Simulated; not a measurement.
PaBr$_{3}$O, settings compared

Launch command:

```bash
dft run input.yaml --threads 1 --pin off --max-ram 2560MiB --backend cpu --events-out ev --progress --plain --runs-dir out
```

The input file (plane waves):

```yaml
crystal:
  lattice:
    - [0.0, 3.87908, 0.0]
    - [8.473149, -1.93954, 0.0]
    - [3.755122, 0.0, -8.566603]
  atoms:
    - { symbol: O, position: [0.731, 0.462, 0.579] }
    - { symbol: O, position: [0.269, 0.538, 0.421] }
    - { symbol: Pa, position: [0.196, 0.392, 0.6849] }
    - { symbol: Pa, position: [0.804, 0.608, 0.3151] }
    - { symbol: Br, position: [0.33, 0.66, 0.7505] }
    - { symbol: Br, position: [0.67, 0.34, 0.2495] }
    - { symbol: Br, position: [0.6169, 0.2338, 0.9341] }
    - { symbol: Br, position: [0.3831, 0.7662, 0.0659] }
    - { symbol: Br, position: [0.0479, 0.0958, 0.6497] }
    - { symbol: Br, position: [0.9521, 0.9042, 0.3503] }
  symmetry: { tolerance: 0.0003 }
kpoints:
  mp_grid: { grid: [5, 5, 2], shift: [0, 0, 0] }
magnetization:
  spin_polarized: false
scf:
  occupations: { method: fermi_dirac }
hamiltonian:
  pseudopotentials: { kind: paw }
  xc: r2scan
basis:
  ecutwfc: 500
output:
  forces: true
  stress: true
  eigenvalues: true
  write_density: true
  write_potential: true
  elf: true
  volumetric_format: npy
```

Origin of the cell: a database entry, scaled a little.

The smearing width isn't typed, so it takes its default of 0.1 eV.

Output of this run (shortened):

```
SCF iter   1: F=—  HF=-45232.707098 eV  Δρ=4.55e-2  dr2=1.98e1  dr2_τ=6.74e-1
SCF iter   2: F=—  HF=-45233.793528 eV  Δρ=7.00e-2  dr2=3.16e1  dr2_τ=1.21e0
SCF iter   3: F=—  HF=-45227.128072 eV  Δρ=1.91e-2  dr2=2.06e0  dr2_τ=3.07e-2
SCF iter   4: F=—  HF=-45226.971330 eV  Δρ=4.78e-3  dr2=7.60e-2  dr2_τ=8.61e-3
SCF iter   5: F=—  HF=-45226.900272 eV  Δρ=1.43e-3  dr2=1.43e-2  dr2_τ=3.34e-4
[… 6 lines left out …]
SCF iter  12: F=—  HF=-45226.812307 eV  Δρ=8.84e-5  dr2=2.71e-5  dr2_τ=1.71e-6
SCF iter  13: F=—  HF=-45226.812240 eV  Δρ=6.22e-5  dr2=1.40e-5  dr2_τ=1.07e-6
SCF iter  14: F=—  HF=-45226.812207 eV  Δρ=2.32e-5  dr2=2.95e-6  dr2_τ=3.02e-7
SCF iter  15: F=—  HF=-45226.812207 eV  Δρ=1.99e-6  dr2=1.00e-8  dr2_τ=4.51e-10
SCF iter  16: F=-45226.812207 eV  HF=-45226.812207 eV  Δρ=3.66e-7  dr2=3.98e-10  dr2_τ=2.80e-11
SCF 1 converged in 16 iterations: F = -45226.812207 eV  dr2 = 3.98e-10
SCF converged after 16 iterations
Free energy (F): -45226.812207 eV
Harris-Foulkes:  -45226.812207 eV  (|F-HF|=1.82e-10)
Internal energy: -45226.812140 eV  (E = F + TS)
E sigma→0 (E₀):  -45226.812173 eV
Entropy (-TS):   -0.000067 eV (-0.007 meV/atom)
Fermi energy:    4.858704 eV
--- Per-component energies (eV) ---
  E_band       = -421.550721
  E_kinetic    = 1664.409985
  E_local      = -5735.526491  (includes V_loc(G=0)·N_el)
  E_nonlocal   = 878.113233
  E_hartree    = 2163.457466
  E_xc         = -2097.396444
  E_vxc        = -1294.726779  (∫ρ·V_xc dr)
  E_paw        = -38904.253016  (= ΣΔE_a)
  E_vpaw       = -329.297768  (= ΣTr[D̂ρ^β])
  E_aug_tail   = 0.002043  (compensation charges beyond the density's cutoff)
  E_vtau       = 68.560039  (kinetic-family band-sum trace: ∫τ·v_τ [+ j·A + Jᵃ·Aᵃ] dr)
  E_ewald      = -3194.999763
  E_core_change = -0.619154  (= ΣΔE_core)
  E_smearing   = -0.000067  (= −TS)
  Σ components = -45226.812207   (vs F -45226.812207, Δ=0.00e0)
--- Forces (eV/Å), atoms counted from 1 ---
  atom   1  O     -0.019222     0.000000    -0.732667
[… 4 lines left out …]
  atom   6  Br    -0.968261    -0.000000     0.069810
  atom   7  Br    -0.057777    -0.000000     0.048779
  atom   8  Br     0.057777     0.000000    -0.048779
  atom   9  Br    -0.202004    -0.000000     0.006390
  atom  10  Br     0.202004     0.000000    -0.006390
  max |Σ_I F_I| component: 6.94e-18 eV/Å
--- Stress (GPa, compression-positive) ---
        4.878471       0.000000      -1.090405
        0.000000       5.614898      -0.000000
       -1.090405      -0.000000       2.947077
  P = ⅓ Tr σ = 4.4801 GPa (44.801 kbar)
```

The same input was run again with these changes:

1. `scf.eigensolver.kind` default → davidson; `basis.precision` default → f64
2. `scf.eigensolver.kind` default → davidson; `scf.occupations.method` fermi_dirac → tetrahedron_uncorrected
3. `scf.mixing_beta` default → 0.3; `scf.max_iter` default → 75

```csv
run,end,SCF iterations,P (GPa),max force component (eV/Å),moment (μB),ΔE(σ→0) (meV/atom)
base,converged,16,4.48,1.006,–,0
1,converged,15,4.48,1.006,–,0.00
2,converged,18,4.48,1.006,–,0.00
3,input refused,0,–,–,–,–
```

Energies are compared only where functional, datasets, charge and starting cell are the same.

Caveats of the base run: no spin-orbit coupling, though heavy elements are present.

The base run took 75 s on 1 thread of Intel(R) Xeon(R) 6975P-C (Granite Rapids), with other jobs on the host, peak memory 1.1 GiB, from the program's own first density.
